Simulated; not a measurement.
# LiAu: parities and Z2 indices — the program, plane waves and PAW

Space group Pm-3m (No. 221), 2 atoms in the cell of the first input below: a = 3.084 Å, b = 3.084 Å, c = 3.084 Å, α = 90.00°, β = 90.00°, γ = 90.00°.

The structure comes from the Materials Project database of computed cells (whether it is a measured phase wasn't checked), taken without relaxation (pressure 2.2 GPa with this functional, without spin–orbit coupling). Functional: PBE.

Input:

```yaml
crystal:
  lattice:
    - [3.0839475442, 0.0, 0.0]
    - [0.0, 3.0839475442, 0.0]
    - [0.0, 0.0, 3.0839475442]
  atoms:
    - { symbol: Au, position: [0.5, 0.5, 0.5] }
    - { symbol: Li, position: [0.0, 0.0, 0.0] }
basis:
  ecutwfc: 420
  ecutrho_ratio: 4
kpoints:
  mp_grid: { grid: [6, 6, 6] }
hamiltonian:
  xc: pbe
scf:
  occupations: { method: gaussian, width: 0.05 }
output:
  forces: true
  stress: true
  eigenvalues: true
  populations: true
  topological_invariants: true
magnetization:
  noncollinear: true
  spin_orbit: true
```

```bash
dft run input.yaml --threads 4 --pin off --max-ram 9216MiB --backend cpu --events-out ev --progress --plain --runs-dir out
```

Time: 17 s on 4 threads of AMD EPYC 7571 (shared host), peak memory 0.62 GiB.

Without spin–orbit coupling the gap on a 12×12×12 mesh is 0.00 eV (the bands touch or overlap there). With it, in a separate run (self-consistent on 8×8×8), the bands overlap in energy by 4.15 eV (an overlap on a mesh is a lower bound, as the extrema may lie between its points). The indices are those of the lowest 22 bands, and their direct separation from the next band is open.

Odd-parity bands among them at the eight time-reversal-invariant momenta (inversion centre at 0.000 0.000 0.000):

```
          k  odd bands
0.0 0.0 0.0          6
0.0 0.0 0.5         12
0.0 0.5 0.0         12
0.0 0.5 0.5          8
0.5 0.0 0.0         12
0.5 0.0 0.5          8
0.5 0.5 0.0          8
0.5 0.5 0.5         12
```

Task: What are the Z2 indices by the rule of Fu and Kane?

Result: Each Kramers pair counts once, so δ = (−1)^(odd bands / 2): −, +, +, +, +, +, +, +. The product of all eight gives ν0, the products over the planes k_i = 1/2 the weak indices: (1;000). The Wilson-loop planes give (1;000).

Task: The cell is scaled in volume by 0.96 and 1.05 with the atoms carried along. Do the indices change?

Result: No.

```csv
volume ratio,pressure with spin–orbit coupling (GPa),smallest direct separation sampled (eV),at k,separation,Z2
0.96,6.2,0.153,0.05 0.18 0.50,open,(1;000)
1.00,2.9,0.107,0.00 0.17 -0.50,open,(1;000)
1.05,-0.4,0.165,0.00 0.17 -0.50,open,(1;000)
```

Caveats: bands overlap in energy, so the bands counted are not the filled states; the cell shown stands at 2.9 GPa, so it isn't this functional's equilibrium; the k-mesh was not tested.

The strong index comes from the Γ point, the only one of the eight momenta with a negative parity product. The counts fit filled Au and Li shells, which contribute trivially overall, plus one broad sp pair. Seen from the Au site, that pair is even at Γ, as expected of an s-like bonding state, and odd at all the other invariant momenta, where Au p character is allowed. This suggests that the parity change comes from ordinary s–p dispersion, with spin–orbit coupling probably serving mainly to separate bands that would otherwise cross.

The index is the same at all three volumes, and the pressure changes sign between the last two, so the result doesn't hinge on the compression of the original cell. The smallest sampled separation doesn't vary monotonically with volume and gives no sign of an approaching transition. LiAu is thus a metal with a nontrivial band manifold, not a topological insulator. Any associated surface states may overlap bulk states in energy and become resonances, and their visibility near the Fermi level remains undetermined.
